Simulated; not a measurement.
**TaN: the effect of functional**

Crystal: TaN.

```
Ta N
1.0
     2.89829    0.00000    0.00000
    -1.44915    2.50999    0.00000
     0.00000    0.00000    2.84404
Ta N
1 1
Direct
  0.00000 0.00000 0.50000
  0.66667 0.33333 0.00000
```

The cell isn't the ideal one: volume scaled by 0.96.

Alike in all runs:

```yaml
Program: an electronic-structure code
Task: single point
Potentials_or_basis: all-electron LAPW, scalar-relativistic
Cutoff: 361 eV (chosen from the basis error)
Basis_error_allowed: 0.001 eV/atom
k_mesh: 10 × 10 × 9
Occupations: fermi-dirac, width 0.05 eV
Spin: no spin polarisation
```

```csv
functional,pressure (GPa)
LDA,3.2
PBEsol,10.4
r2SCAN,?
```

What does the run with functional r2SCAN give?

Pressure 15.7 GPa.

Runs at the PBE level aren't shown here.

Time and hardware: 3 timed runs behind this (inputs of 2 atoms) took 19 to 36 s of wall time each, on one thread of AMD EPYC 7R13 (Zen 3). The hosts were shared, so the times are rough. The program was a development build.
